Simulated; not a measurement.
# Which functional gives which lattice for LaAl₂Ge₂?

Starting cell:

```cif
data_structure
_symmetry_space_group_name_H-M 'P-3m1'
_symmetry_Int_Tables_number 164
_cell_length_a 4.3091
_cell_length_b 4.3091
_cell_length_c 6.9736
_cell_angle_alpha 90.000
_cell_angle_beta 90.000
_cell_angle_gamma 120.000
_cell_volume 112.14
loop_
_atom_site_label
_atom_site_type_symbol
_atom_site_symmetry_multiplicity
_atom_site_Wyckoff_symbol
_atom_site_fract_x
_atom_site_fract_y
_atom_site_fract_z
_atom_site_occupancy
La1 La 1 a 0.00000 0.00000 0.00000 1
Al1 Al 2 d 0.33333 0.66667 0.63887 1
Ge1 Ge 2 d 0.33333 0.66667 0.26902 1
```

Plane waves and PAW, scalar-relativistic (no spin–orbit coupling), 6×6×4 k-mesh. No spin polarisation. In the setting of the table the starting cell (space group P-3m1) has 4.309 × 4.309 × 6.974 Å, angles 90.0 / 90.0 / 120.0°. Each functional was followed to zero pressure with shape and atoms relaxed, then fitted over four more volumes within ±4 % of it.

(1) Order the functionals by equilibrium volume, smallest first.
A. r2SCAN + D3(BJ)-ATM
B. RPBE + D4
C. BLYP

(2) What are the cells and stiffnesses?

## Answers

(1) B (22.00 Å³/atom), A (22.26 Å³/atom), C (24.02 Å³/atom).

(2) 
```json
{"functional": "BLYP", "V0 (Å³/atom)": "24.02", "cell": "4.411 × 4.411 × 7.129 Å, angles 90.0 / 90.0 / 120.0°", "B0 (GPa)": "58", "B′ from the pressures": "–", "gap on the mesh": "zero (metallic on this mesh)", "cutoff (eV)": "420"}
{"functional": "r2SCAN + D3(BJ)-ATM", "V0 (Å³/atom)": "22.26", "cell": "4.276 × 4.276 × 7.026 Å, angles 90.0 / 90.0 / 120.0°", "B0 (GPa)": "75", "B′ from the pressures": "4.2", "gap on the mesh": "zero (metallic on this mesh)", "cutoff (eV)": "500"}
{"functional": "RPBE + D4", "V0 (Å³/atom)": "22.00", "cell": "4.274 × 4.274 × 6.947 Å, angles 90.0 / 90.0 / 120.0°", "B0 (GPa)": "73", "B′ from the pressures": "4.3", "gap on the mesh": "zero (metallic on this mesh)", "cutoff (eV)": "420"}
```

The volumes span 9.2 %, from RPBE + D4 to BLYP. The stiffness doesn't follow the volume steadily: stiffest r2SCAN + D3(BJ)-ATM (75 GPa at 22.26 Å³/atom), softest BLYP (58 GPa at 24.02 Å³/atom), yet r2SCAN + D3(BJ)-ATM is stiffer than RPBE + D4 in a larger cell (75 against 73 GPa). B′ is left blank where a third-order fit to these five points leaves it in doubt. Pairwise dispersion terms leave out the screening by a metal's electrons, and so tend to pull metals in too far.

Points behind the fit for RPBE + D4:

| V (Å³/atom) | E − Emin (meV/atom) | P (GPa) |
| --- | --- | --- |
| 21.103 | 8.89 | 3.27 |
| 21.543 | 2.23 | 1.57 |
| 21.983 | 0.00 | 0.03 |
| 22.422 | 1.83 | -1.36 |
| 22.862 | 7.30 | -2.59 |

Timing: 18 of the runs behind this (inputs of 5 atoms) took 2.8 to 8.6 s of wall time each (median 3.2 s), on 8 threads of Arm Neoverse V1. Launch command: `dft run input.yaml --threads 8 --pin off --max-ram 12288MiB --backend cpu --events-out ev --progress --plain --runs-dir out`. The hosts were shared, and the program was a development build.
